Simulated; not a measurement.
**LaP under changes of volume**

One of the cells (27.339 Å³/atom); the others are scaled copies at fixed shape and fractional positions:

```
La P
1.0
     0.00000    3.01250    3.01250
     3.01250    0.00000    3.01250
     3.01250    3.01250    0.00000
La P
1 1
Direct
  0.00000 0.00000 0.00000
  0.50000 0.50000 0.50000
```

```yaml
Program: an electronic-structure code
Functional: HSE06
Potentials_or_basis: built-in PAW
Cutoff: "420 eV (not typed: the program's choice for these potentials)"
k_mesh: 6 × 6 × 6
Occupations: fermi-dirac, width 0.05 eV
Spin: no spin polarisation
```

```csv
volume (Å³/atom),energy over the lowest point (meV/atom),pressure (GPa)
25.699,37.49,6.5
26.245,?,?
26.792,6.73,2.6
27.339,0.63,0.9
27.886,0.00,-0.6
28.432,4.37,-2.0
28.979,13.31,-3.3
```

What does the run at 26.245 Å³/atom give?

Energy over the lowest point 18.81 meV/atom; pressure 4.5 GPa.

Worked out: A Birch-Murnaghan fit of order 3 (a polynomial in V^(-2/3)) to the other rows has its minimum at 27.68 Å³/atom with B0 = V·E''(V) = 77 GPa and B' = 3.6. It gives 18.84 meV/atom at 26.245 Å³/atom, against the run's 18.81, and -dE/dV = 4.5 GPa, against 4.5.

Energies are extrapolated to zero smearing.

Caveats: the magnetic or orbital state may not be the lowest; the PAW data sets come from PBE, with cores solved anew for the run's functional, which leaves a small shift of forces and pressure; the thresholds are loose for stress.

Time and hardware: 7 timed runs behind this (HSE06 single point; inputs of 2 atoms) needed 27 to 37 s of wall time each (median 34 s), on one NVIDIA H100 GPU, with 2 threads of AMD EPYC 7R13 (Zen 3). The hosts were shared, and the program was a development build.
